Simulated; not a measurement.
A run of the program is set up as follows.

File input.yaml:

```yaml
crystal:
  lattice:
    - [-1.9614626512, 1.9614626512, 5.9976220389]
    - [1.9614626512, -1.9614626512, 5.9976220389]
    - [1.9614626512, 1.9614626512, -5.9976220389]
  atoms:
    - { symbol: Rh, position: [0.756441, 0.246162, 0.496197] }
    - { symbol: Rh, position: [0.247073, 0.748866, 0.486346] }
    - { symbol: Sr, position: [0.003633, 0.011367, 0.010015] }
    - { symbol: P, position: [0.344928, 0.364659, -0.005377] }
    - { symbol: P, position: [0.641061, 0.633946, -0.004293] }
hamiltonian:
  xc: pbe
  pseudopotentials: { kind: paw }
kpoints:
  mp_grid: { grid: [10, 10, 10] }
scf:
  occupations: { method: fermi_dirac, width: 0.05 }
output:
  forces: true
  stress: true
  eigenvalues: true
  write_density: true
  write_potential: true
  elf: true
  volumetric_format: npy
```

Potentials or basis: built-in PAW.

The run is started by

```bash
$ dft run input.yaml --threads 2 --pin off --max-ram 5120MiB --backend cpu --events-out ev --progress --plain --runs-dir out
```

Q: Estimate the largest force.

A: 0.951 eV/Å.

Q: What does it give for the band gap on the k mesh?

A: None (metal or under the smearing width).

Q: What does it give for the pressure?

A: 1.9 GPa.

Stress tensor (GPa, compression positive):
```
 2.62  0.03 -0.92
 0.03  2.42  1.39
-0.92  1.39  0.60
```

Run time: the PBE single point behind this (5 atoms in its input) took 1.9 min on 2 threads of Intel Xeon at 2.7 GHz, with a peak memory of 1.2 GiB. The host was shared, so the time is rough. The program was a development build.
